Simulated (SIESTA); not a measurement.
The system is CuPd (Skaergaardite).

```
Pd Cu
1.0
     2.98800    0.00000    0.00000
     0.00000    2.98800    0.00000
     0.00000    0.00000    2.98800
Pd Cu
1 1
Direct
  0.50000 0.50000 0.50000
  0.00000 0.00000 0.00000
```

```yaml
Program: SIESTA 5.4.2
Task: single point
Functional: PBEsol
Potentials_or_basis: PseudoDojo 0.4 standard (PBEsol files)
Basis: DZP (energy shift 0.003 Ry; two zetas on semicore shells)
Grid_cutoff: 800 Ry
Energy_shift: 0.003 Ry
k_mesh: 9 × 9 × 9
Occupations: fermi-dirac, width 0.05 eV
Spin: no spin polarisation
```

On this cell: pressure -3.5 GPa; largest force zero by symmetry; band gap on the k mesh none (metal or under the smearing width).

The same run follows on a disturbed copy (atoms moved at random, drawn with an rms of 0.05 Å):

```
Pd Cu
1.0
     2.98800    0.00000    0.00000
     0.00000    2.98800    0.00000
     0.00000    0.00000    2.98800
Pd Cu
1 1
Direct
  0.49951 0.48933 0.50695
  0.98603 0.98765 0.99459
```

Problem. What changes?

Solution. The energy (extrapolated to zero smearing) moves by +5.2 meV/atom; pressure -3.3 GPa; largest force 0.390 eV/Å; band gap on the k mesh none (metal or under the smearing width).

Forces on the atoms (eV/Å):
```
Pd  -0.285 -0.035 -0.263
Cu   0.284  0.035  0.263
```

Stress tensor (GPa, compression positive):
```
-3.40  0.04  0.14
 0.04 -3.24  0.04
 0.14  0.04 -3.37
```

Caveats: short orbitals over semicore shells can move pressures by several GPa; the basis of atomic orbitals isn't converged, which shifts pressures, moduli and gaps.

Of two timed runs behind this (PBEsol single point; inputs of 2 atoms), the shorter needed 80 s of wall time and the longer 83 s, on one thread of Arm Neoverse V1. Launch command of the longer: `siesta < CuPd.fdf > CuPd.out 2>&1`. The hosts were shared, so the times are rough.
